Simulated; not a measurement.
Simulated. Plane-wave DFT: natural occupations of the f shells on orthogonalised atomic orbitals at the end of the run, rising, by spin; atoms or cell relaxed as the task says.

```
cell
1.0
     5.1852    0.0000    0.0000
     0.0000    5.5243    0.0000
    -0.6260    0.0000    5.3372
Gd Ta O
2 2 8
Direct
  0.5000 0.2349 0.2500
  0.5000 0.7651 0.7500
  0.0000 0.6914 0.2500
  0.0000 0.3086 0.7500
  0.2708 0.5637 0.4943
  0.7292 0.5637 0.0057
  0.7292 0.4363 0.5057
  0.2708 0.4363 0.9943
  0.2539 0.9138 0.1031
  0.7461 0.9138 0.3969
  0.7461 0.0862 0.8969
  0.2539 0.0862 0.6031
```

Starting moments (μB): Gd number 1 7, Gd number 2 7; others 0.

| quantity | value |
| --- | --- |
| cell charge | 0 e |
| spin | collinear |
| scf start | atoms |
| lower state search | off |
| functional | PBE |
| wave cutoff | 420 eV |
| k mesh | 4, 4, 4 |
| k shift | 0, 0, 0 mesh steps |
| gaussian smearing | 0.1 eV |
| task | single point |

Results:

```
shell atom  shell element  shell spin  shell occupation 1 (e)  shell occupation 2 (e)  shell occupation 3 (e)  shell occupation 4 (e)  shell occupation 5 (e)  shell occupation 6 (e)  shell occupation 7 (e)
         1             Gd          up                       1                       1                       1                       1                       1                       1                       1
         1             Gd        down                    0.01                    0.01                    0.02                    0.02                    0.02                    0.03                    0.05
         2             Gd          up                       1                       1                       1                       1                       1                       1                       1
         2             Gd        down                    0.01                    0.01                    0.02                    0.02                    0.02                    0.03                    0.05
```

Caveats: Gd without a U keeps its half-filled shell, but its 4f levels lie too near the Fermi level; coarse k mesh; occupations loosely converged; open f or d shells may hold a state above the lowest.

Timing: the PBE single point behind this (12 atoms in its input) took 14 s of wall time on 8 threads of Arm Neoverse V1, with a peak memory of 1.1 GiB. Launch command: `dft run input.yaml --threads 8 --pin off --max-ram 14336MiB --backend cpu --events-out ev --progress --plain --runs-dir out`. The host was shared, and the program was a development build.
